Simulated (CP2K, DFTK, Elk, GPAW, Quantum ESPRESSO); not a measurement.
The band gap of MgS

```cif
data_structure
_symmetry_space_group_name_H-M 'P 1'
_symmetry_Int_Tables_number 1
_cell_length_a 3.6793
_cell_length_b 3.6793
_cell_length_c 3.6793
_cell_angle_alpha 60.000
_cell_angle_beta 60.000
_cell_angle_gamma 60.000
_cell_volume 35.22
loop_
_atom_site_label
_atom_site_type_symbol
_atom_site_fract_x
_atom_site_fract_y
_atom_site_fract_z
_atom_site_occupancy
S1 S 0.50000 0.50000 0.50000 1
Mg1 Mg 0.00000 0.00000 0.00000 1
```

| rung | level | program and potentials | cutoff (eV) | k mesh | task | core time | chip | band gap (eV) | notes |
| --- | --- | --- | --- | --- | --- | --- | --- | --- | --- |
| LDA | LDA | Elk, all-electron APW+lo | - | 9 × 9 × 9 | band structure | - | INTEL XEON PLATINUM 8581C Emerald Rapids | 2.56 | from the band path |
| GGA | revPBE | GPAW, the program's PAW data sets (release 1.2.1) made for this functional | 680 | 6 × 6 × 6 | electron localisation function | - | Arm Neoverse N1 | 2.92 | coarse mesh; 8 valence electrons an atom on average; mesh may miss the edge |
| GGA | PBE | CP2K, POTENTIAL_UZH S GTH-PBE-q6, Mg GTH-PBE-q10; TZVP-MOLOPT-PBE-GTH basis | - | 9 × 9 × 9 | band structure | - | Arm Neoverse V2 | 2.72 | atomic basis; 8 valence electrons an atom on average; from the band path |
| GGA | PBE | DFTK, cp2k.nc.sr.pbe.v0_1.largecore.gth (PBE, GTH, large core) | 816 | 9 × 9 × 9 | band structure | - | Intel Xeon 6975P-C Granite Rapids | 2.87 | 4 valence electrons an atom on average; from the band path |
| LDA | LDA | Quantum ESPRESSO, PseudoDojo 0.4.1 SR LDA standard | 1143 | 9 × 9 × 9 | band structure | 59 s | Intel Xeon Platinum 8259CL Skylake/Cascade Lake | 2.56 | 8 valence electrons an atom on average; from the band path |
| model potential | TB-mBJ | Elk, all-electron APW+lo | - | 9 × 9 × 9 | band structure | - | INTEL XEON PLATINUM 8581C Emerald Rapids | 4.01 | from the band path |
| meta-GGA | SCAN | GPAW, GPAW PAW data sets (gpaw-data 1.2.1) | 800 | 7 × 7 × 7 | band structure | - | Arm Neoverse V2 | 3.48 | potentials made for PBE; 8 valence electrons an atom on average; from the band path |

Times are single runs on shared hosts, so they are rough; meshes, cutoffs and the tasks' sizes weigh on the time. All rows: no spin polarisation. Gaps are the least found on the k mesh or the band path, and a mesh can miss the band edges. The cell comes from a database and isn't always the measured one. Meshes differ between rows, which moves values too. All levels ran on this one cell, unrelaxed unless noted. Meshes are those of the run's cell of 2 atoms unless a note names another. Runs on faulty files, with rough fits or with known faults for this quantity aren't shown. No row holds spin-orbit coupling.

By rung: LDA 2.56; GGA 2.87; meta-GGA 3.48; model potential 4.01; GGA on coarse meshes 2.92; GGA in atomic bases 2.72 (eV).

Quantum ESPRESSO was version 7.5.
